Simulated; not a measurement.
Level of theory: DFT PBEsol, scalar-relativistic, plane waves, PAW.

Cutoff 420 eV; k points 9×9×4 on the computed 4-atom cell (Γ-centred); Gaussian smearing, width 0.02 eV; no spin polarisation.

Structure with the computed forces (eV/Å) in the last three columns:

```xyz
4
Lattice="3.7179 -0.0697 -0.0469 -1.9193 3.3860 -0.0131 -0.0770 -0.0693 6.0298" Properties=species:S:1:pos:R:3:forces:R:3 pbc="T T T" pressure_GPa=12.14
Al   -0.0614    2.2828   -0.0870    2.2180   -0.1780    1.4020
Al    1.7225    1.1678    3.0055   -0.2070   -2.0960   -0.6910
P    -0.1380    2.1139    2.3305    0.2520    2.2740   -1.7470
P     1.9394    0.9469    5.1831   -2.2640    0.0000    1.0360
```

Stress tensor (GPa, compression positive):

```
17.15  7.20  4.29
 7.20  5.95 -2.27
 4.29 -2.27 13.30
```

This wurtzite form isn't the usual stable structure of the compound.

The PBEsol single point behind this (4 atoms in its input) needed 21 s on one thread (processor not recorded). Launch command: `dft run input.yaml --threads 1 --pin off --max-ram 1331MiB --backend cpu --events-out ev --progress --plain --runs-dir out`. The program was a development build.
